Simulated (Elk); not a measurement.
# KBr under changes of volume

One of the cells (36.656 Å³/atom); the others are scaled copies at fixed shape and fractional positions:

```xyz
2
Lattice="0.0000 3.3219 3.3219 3.3219 0.0000 3.3219 3.3219 3.3219 0.0000" Properties=species:S:1:pos:R:3 pbc="T T T"
Br    3.3219    3.3219    3.3219
K     0.0000    0.0000    0.0000
```

| Quantity | Value |
| --- | --- |
| Program | Elk 11.2.3 (patched build) |
| Functional | PBEsol |
| Potentials or basis | APW+lo converged |
| rgkmax | 10 |
| k mesh | 7 × 7 × 7 |
| Occupations | fermi-dirac, width 0.05 eV |
| Spin | no spin polarisation |

```csv
volume (Å³/atom),energy over the lowest point (meV/atom),gap on the mesh (eV)
33.781,2.67,4.44
34.500,0.56,4.38
35.218,0.00,4.33
36.656,2.93,4.23
37.374,?,?
38.093,10.24,4.15
```

What does the run at 37.374 Å³/atom give?

Energy over the lowest point 6.10 meV/atom; gap on the mesh 4.19 eV.

Worked out: A Birch-Murnaghan fit of order 3 (a polynomial in V^(-2/3)) to the other rows has its minimum at 35.13 Å³/atom with B0 = V·E''(V) = 15.4 GPa and B' = 4.9. It gives 6.10 meV/atom at 37.374 Å³/atom, against the run's 6.10. A straight line through the other rows of the gap, of slope -2.41 eV per unit of ln V (its deformation potential), gives 4.19 eV, against the run's 4.19.

Energies are extrapolated to zero smearing.

Caveats: an odd mesh through Γ misses points on the zone boundary, where band edges often lie (some runs). Spin-orbit coupling on Br is left out.

Timing: 6 timed runs behind this (PBEsol equation of state; inputs of 2 atoms) took 27 to 32 s of wall time each (median 30 s), on 4 threads of Arm Neoverse V1. Launch command: `OMP_NUM_THREADS=4 elk`. The hosts were shared, so the times are rough.
